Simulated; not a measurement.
Single sheet of HfS2:

```yaml
crystal:
  lattice:
    - [3.61789, 0.00000, 0.00000]
    - [-1.80895, 3.13319, 0.00000]
    - [0.00000, 0.00000, 31.82565]
  periodic: [true, true, false]
  atoms:
    - { symbol: S, position: [0.66667, 0.33333, 0.45426] }
    - { symbol: Hf, position: [0.00000, 0.00000, 0.50000] }
    - { symbol: S, position: [0.33333, 0.66667, 0.54574] }
```

Computed with DFT PBE+D3(BJ), scalar-relativistic, plane waves, PAW. Plane waves to 420 eV, a k mesh through Γ of 12×12×1 on the computed 6-atom cell and Gaussian smearing (0.02 eV); no spin polarisation. No periodic images along c.

Two copies are stacked at this cell; shifts count in fractions of a and b, turns are about the origin, and heights relax. Binding counts from two free sheets, negative where bound; one atom of each layer keeps its place in the plane.

Q: What binding, spacing and gap does each stacking have?

A:
```csv
stacking,binding (meV/Å²),centre to centre (Å),between outer atoms (Å),gap (mesh and path)
"Upper layer shifted by (0, 0)",-23.3,5.79,2.88,1.15 eV
"Upper layer shifted by (0.333, 0.667)",-21.0,5.93,3.02,1.06 eV
"Upper layer shifted by (0.667, 0.333)",-16.3,6.32,3.41,1.12 eV
"Upper layer shifted by (0.5, 0)",-18.3,6.14,3.23,1.08 eV
"Upper layer turned by 180 degrees and shifted by (0, 0)",-16.3,6.32,3.41,1.08 eV
"Upper layer turned by 180 degrees and shifted by (0.333, 0.667)",-22.0,5.87,2.97,1.15 eV
"Upper layer turned by 180 degrees and shifted by (0.667, 0.333)",-22.0,5.87,2.97,1.15 eV
"Upper layer turned by 180 degrees and shifted by (0.5, 0)",-20.9,5.95,3.04,1.13 eV
```

Spin-orbit coupling is left out, which matters for the bands of heavy elements.

Wall time of the runs, where recorded: PBE+D3(BJ) cell relaxation (2 runs, 3 atoms), 49 s to 2.6 min each on one thread; PBE+D3(BJ) relaxation (8 runs, 6 atoms), 2.4 to 5.7 min each on 2 threads. They ran on Arm Neoverse V2 or Intel Xeon at 2.5 GHz (Skylake/Cascade Lake). Launch command of the longest: `dft run input.yaml --threads 2 --pin off --max-ram 5120MiB --backend cpu --events-out ev --progress --plain --runs-dir out`. Each time covers all that its run computed. The hosts were shared with other jobs. The program was a development build.
